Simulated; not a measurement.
**TaSe2 at several levels of theory**

One geometry, relaxed with PBE+D3(BJ), and single points on it; plane waves with PAW potentials, scalar-relativistic unless the row names spin-orbit coupling. No spin polarisation. Meshes are on the primitive cell of 6 atoms. Gaps are the least over mesh and band path; pressure is positive in compression. Smearing is Gaussian, 0.10 eV. Rows that don't name D3 lack it, which shows in their pressure.

```cif
data_structure
_symmetry_space_group_name_H-M 'P 1'
_symmetry_Int_Tables_number 1
_cell_length_a 3.4253
_cell_length_b 3.4253
_cell_length_c 12.3634
_cell_angle_alpha 90.000
_cell_angle_beta 90.000
_cell_angle_gamma 120.000
_cell_volume 125.62
loop_
_atom_site_label
_atom_site_type_symbol
_atom_site_fract_x
_atom_site_fract_y
_atom_site_fract_z
_atom_site_occupancy
Ta1 Ta 0.00000 0.00000 0.25000 1
Ta2 Ta 0.00000 0.00000 0.75000 1
Se1 Se 0.33333 0.66667 0.11426 1
Se2 Se 0.66667 0.33333 0.61426 1
Se3 Se 0.33333 0.66667 0.38574 1
Se4 Se 0.66667 0.33333 0.88574 1
```

```csv
level,cutoff (eV),k mesh,gap (eV),pressure (GPa),rough cost with bands (core-min)
PBE+D3(BJ),420,12×12×4,0,0.0,3
```

Problem. What do r2SCAN, PBE+D3(BJ) with spin-orbit coupling, PBEsol give on the same cell?

Solution.
```
                              level cutoff (eV) k mesh gap (eV) pressure (GPa) rough cost with bands (core-min)
                             r2SCAN          500  12×12×4         0             2.4                                 5
PBE+D3(BJ) with spin-orbit coupling          420  12×12×4         0             0.0                                10
                             PBEsol          420  12×12×4         0            -1.0                                 4
```

Spin-orbit coupling is left out except in a row that names it, which matters for the bands of heavy elements.

Hardware for the timed runs behind this: one thread of Intel Xeon Platinum 8259CL (Skylake/Cascade Lake). The hosts were shared with other jobs. The program was a development build.
